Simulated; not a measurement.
**How far is PAW off for TiPt?**

```
Ti Pt
1.0
     3.17930    0.00000    0.00000
     0.00000    3.17930    0.00000
     0.00000    0.00000    3.17930
Ti Pt
1 1
Direct
  0.50000 0.50000 0.50000
  0.00000 0.00000 0.00000
```

Atoms are numbered in the order listed.

Structure from Materials Project entry mp-11552 (possibly hypothetical), not relaxed further.

Spin–orbit coupling is left out, though it moves levels of the heavy atoms by tenths of an eV or more.

Levels of theory: DFT, r2SCAN, PAW with the program's default frozen-core files, scalar-relativistic; DFT, r2SCAN, all-electron PAW with datasets made for the crystal, scalar-relativistic; DFT, r2SCAN, all-electron LAPW, scalar-relativistic.

For PAW: a Γ-centred 11×11×11 k mesh, Fermi–Dirac smearing of 0.05 eV, cutoff 500 eV, no spin polarisation; the PAW files were made with PBE, and the program remakes their frozen cores for this functional. The crystal-made all-electron datasets (AE datasets) take a cutoff of 260 eV at this cell. LAPW targets a basis error of 0.5 meV/atom. The runs share mesh, smearing and spin set-up. Plane-wave (PAW) pressures include the program's estimate of the Pulay term.

Stress and pressure are positive in compression.

Levels count from the Fermi level.

```json
{"quantity": "pressure (GPa)", "PAW": "-3.35", "AE datasets": "-3.34", "LAPW": "-3.35"}
{"quantity": "highest filled level at Γ (eV)", "PAW": "-3.195", "AE datasets": "-3.192", "LAPW": "-3.192"}
{"quantity": "lowest empty level at Γ (eV)", "PAW": "0.712", "AE datasets": "0.714", "LAPW": "0.714"}
{"quantity": "highest filled level at R (eV)", "PAW": "-1.559", "AE datasets": "-1.556", "LAPW": "-1.556"}
{"quantity": "lowest empty level at R (eV)", "PAW": "2.343", "AE datasets": "2.342", "LAPW": "2.342"}
```

PAW's pressure differs from the LAPW value by about 0.01 GPa or less.

Time and hardware: 3 timed runs behind this (inputs of 2 atoms) took 19 to 39 s of wall time each, on one thread (processor not recorded). The program was a development build.
